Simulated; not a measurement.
A crystal relaxed with r2SCAN in a plane-wave code has space group R3m:H (No. 160) and a = 10.728 Å, c = 4.171 Å.

| atom | site | x | y | z |
| --- | --- | --- | --- | --- |
| La | 3a | 0.0000 | 0.0000 | 0.0034 |
| H | 9b | 0.6565 | 0.8283 | 0.2133 |
| C | 9b | 0.6943 | 0.8472 | 0.4631 |
| Xx | 9b | 0.6033 | 0.8016 | 0.6840 |
| Xx | 9b | 0.8293 | 0.9146 | 0.5064 |

With r2SCAN the valence top lies at k = (0.130, 0.188, 0.188) and the conduction bottom at T, 4.75 eV higher; the smallest vertical gap, at T, is 4.79 eV. With HSE06 the valence top lies at k = (0.130, 0.188, 0.188) and the conduction bottom at T, 6.12 eV higher; the smallest vertical gap, at T, is 6.16 eV. The PBE0 gap is indirect, 6.89 eV (k = (0.130, 0.188, 0.188) to T), below the direct gap of 6.94 eV at T. Meshes: r2SCAN 6×6×6, HSE06 4×4×4, PBE0 4×4×4. r2SCAN's ε∞ is 2.9 along all three axes, to this precision.

Question: Which element is Xx?
A. S
B. O
C. Se
D. Te

Answer: B. Xx is O: LaC₃O₆H₃ (R3m) from a database structure. Around La lie 9 O at 2.51–2.63 Å; around H lie 1 C at 1.10 Å; around C lie 1 H at 1.10 Å and 2 O at 1.25–1.27 Å; around O lie 1 C at 1.25 Å and 1 La at 2.51 Å; around O lie 1 C at 1.27 Å and 2 La at 2.61–2.63 Å.

Spin-unpolarised throughout; all numbers are computed.

Spin-orbit coupling is left out.

Where an edge lies off the special points, it is a point of the mesh or the k point where a search put PBE's edge or least direct gap, reused for the other functionals, whose own edges may lie a little apart.

Coordinates of k points refer to the reciprocal vectors of the primitive cell of the runs.

The meshes of the hybrids are coarse, so their gaps aren't converged to the digits shown.

For a response run the program warns that the ground state's bands aren't all converged, so ε∞ carries an extra error.

Run times: 7 timed runs behind this (inputs of 13 atoms) took 3.9 to 48 s of wall time each (median 20 s), on one NVIDIA H100 GPU, with 2 threads of AMD EPYC 7R13 (Zen 3). Among them: r2SCAN single point, 3.9 s; PBE band structure, 4 s; r2SCAN relaxation, 15 s; PBE relaxation, 20 s; PBE0 single point, 41 s; HSE06 single point, 48 s. Each time covers all that its run computed. The hosts were shared, and the program was a development build.
